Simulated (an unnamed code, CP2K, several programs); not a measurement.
Energy against volume for Li2O2 (P6_3/mmc) from a database of computed structures, at fixed shape and fractional coordinates, computed by several methods (PBE and r2SCAN, where shown, with plane waves in the unnamed code); the cell shown is that of r2SCAN. With free coordinates or axes held, a curve is too stiff, and on another method's shape its minimum isn't the method's own volume. The symmetry is P6_3/mmc (No. 194, hexagonal); conventional cell a = 3.112 Å, c = 7.595 Å, 7.96 Å³ an atom. Li is surrounded by 6 O at 2.12 Å; Li is surrounded by 6 O at 1.95 Å; O is surrounded by 1 O at 1.53 Å and 6 Li at 1.95–2.12 Å. The values are computed, spin-unpolarised, and not measurements. Energies count from each curve's lowest point; fits are third-order Birch-Murnaghan.

```cif
data_structure
_symmetry_space_group_name_H-M 'P6_3/mmc'
_symmetry_Int_Tables_number 194
_cell_length_a 3.1118
_cell_length_b 3.1118
_cell_length_c 7.5954
_cell_angle_alpha 90.000
_cell_angle_beta 90.000
_cell_angle_gamma 120.000
_cell_volume 63.70
loop_
_atom_site_label
_atom_site_type_symbol
_atom_site_symmetry_multiplicity
_atom_site_Wyckoff_symbol
_atom_site_fract_x
_atom_site_fract_y
_atom_site_fract_z
_atom_site_occupancy
Li1 Li 2 a 0.00000 0.00000 0.00000 1
Li2 Li 2 c 0.33333 0.66667 0.25000 1
O1 O 4 f 0.33333 0.66667 0.64940 1
```

r2SCAN, on the shape of its own relaxed cell:
```tsv
V (Å³/atom)	E (meV/atom)
7.484	9.85
7.723	2.34
7.962	0.00
8.201	2.12
8.440	8.07
```
V₀ = 7.96 Å³ an atom and B₀ = 99 GPa.

light PBE (260 eV, its own mesh), on the shape of the cell shown:
```tsv
V (Å³/atom)	E (meV/atom)
7.325	59.39
7.643	28.52
7.962	14.78
8.280	14.92
8.599	0.00
8.917	9.37
```
The points scatter about a smooth fit, as a low cutoff and a light mesh can make them, so no fit is quoted.

PBE/SZV (CP2K), on the shape of the cell shown:
```tsv
V (Å³/atom)	E (meV/atom)
7.007	268.69
7.484	156.27
7.962	79.21
8.440	29.19
8.917	0.00
```
The lowest point is an end point, so the minimum isn't bracketed.

Question: PBE, on the shape of its own relaxed cell, gives
```csv
V (Å³/atom),E (meV/atom)
7.816,9.30
8.065,2.26
8.315,0.00
8.564,1.99
8.813,7.46
```
What equilibrium volume and bulk modulus follow?

Answer: V₀ = 8.32 Å³ an atom and B₀ = 89 GPa.

Question: PBE/DZVP (CP2K), on the shape of the cell shown, gives
```tsv
V (Å³/atom)	E (meV/atom)
7.007	84.16
7.484	32.42
7.962	6.45
8.440	0.00
8.917	8.26
```
What equilibrium volume and bulk modulus follow?

Answer: V₀ = 8.39 Å³ an atom and B₀ = 89 GPa.

Wall times with 8 atoms in the input, where recorded: PBE single point in the unnamed code (11 runs), 0.47 to 1.6 s each; r2SCAN single point in the unnamed code (5 runs), 3.4 to 4 s each. They ran on 2 threads of Arm Neoverse V1. Each time covers all that its run computed. The hosts were shared, and the unnamed code was a development build.
